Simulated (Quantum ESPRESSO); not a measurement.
Wanted: the native input for a Quantum ESPRESSO 7.5 run.

```yaml
Task: single point
Functional: PBE
Potentials_or_basis: SSSP 1.3 efficiency PBE
Cutoff: 816 eV
Density_cutoff: 5987 eV
k_mesh: 10 × 10 × 8
Occupations: fermi-dirac, width 0.05 eV
Spin: no spin polarisation
Mixing_beta: 0.5
Most_SCF_iterations: 120
SCF_threshold: 6e-10 Ry
```

Crystal: ScB2.

```
CELL_PARAMETERS angstrom
3.15000 0.00000 0.00000
-1.57500 2.72798 0.00000
0.00000 0.00000 3.52000
ATOMIC_POSITIONS crystal
Sc 0.00000 0.00000 0.00000
B 0.66667 0.33333 0.50000
B 0.33333 0.66667 0.50000
```

These files were run (other wordings do the same):

pw.in

```
&CONTROL
  calculation = 'scf'
  prefix = 'pwscf'
  outdir = './tmp'
  pseudo_dir = './pseudo'
  tprnfor = .true.
  tstress = .true.
  disk_io = 'low'
/
&SYSTEM
  ibrav = 0
  nat = 3
  ntyp = 2
  ecutwfc = 60
  ecutrho = 440
  nbnd = 15
  occupations = 'smearing'
  smearing = 'fd'
  degauss = 0.00367493
/
&ELECTRONS
  conv_thr = 6d-10
  electron_maxstep = 120
  mixing_beta = 0.5
/
ATOMIC_SPECIES
Sc    44.9559 Sc_ONCV_PBE-1.0.oncvpsp.upf
B     10.8100 b_pbe_v1.4.uspp.F.UPF
CELL_PARAMETERS angstrom
   3.1500000000    0.0000000000    0.0000000000
  -1.5750000000    2.7279800219    0.0000000000
   0.0000000000    0.0000000000    3.5200000000
ATOMIC_POSITIONS crystal
Sc     0.0000000000    0.0000000000    0.0000000000
B      0.6666666667    0.3333333333    0.5000000000
B      0.3333333333    0.6666666667    0.5000000000
K_POINTS automatic
10 10 8 0 0 0
```

pp_density.in

```
&INPUTPP
  prefix = 'pwscf'
  outdir = './tmp'
  filplot = 'density.dat'
  plot_num = 0
/
&PLOT
  nfile = 1
  filepp(1) = 'density.dat'
  iflag = 3
  output_format = 6
  fileout = 'density.cube'
/
```

pp_potential.in

```
&INPUTPP
  prefix = 'pwscf'
  outdir = './tmp'
  filplot = 'potential.dat'
  plot_num = 11
/
&PLOT
  nfile = 1
  filepp(1) = 'potential.dat'
  iflag = 3
  output_format = 6
  fileout = 'potential.cube'
/
```

Potentials or basis: SSSP 1.3 efficiency PBE.

Command:

```bash
$ OMP_NUM_THREADS=1 pw.x -in pw.in > pw.out
$ OMP_NUM_THREADS=1 pp.x -in pp_density.in > pp_density.out
$ OMP_NUM_THREADS=1 pp.x -in pp_potential.in > pp_potential.out
```

It gave:

* Pressure: -0.7 GPa
* Band gap on the k mesh: none (metal or under the smearing width)

Wall time 23 s on 1 thread of Arm Neoverse V1, with other jobs on the host, peak memory 0.09 GiB.
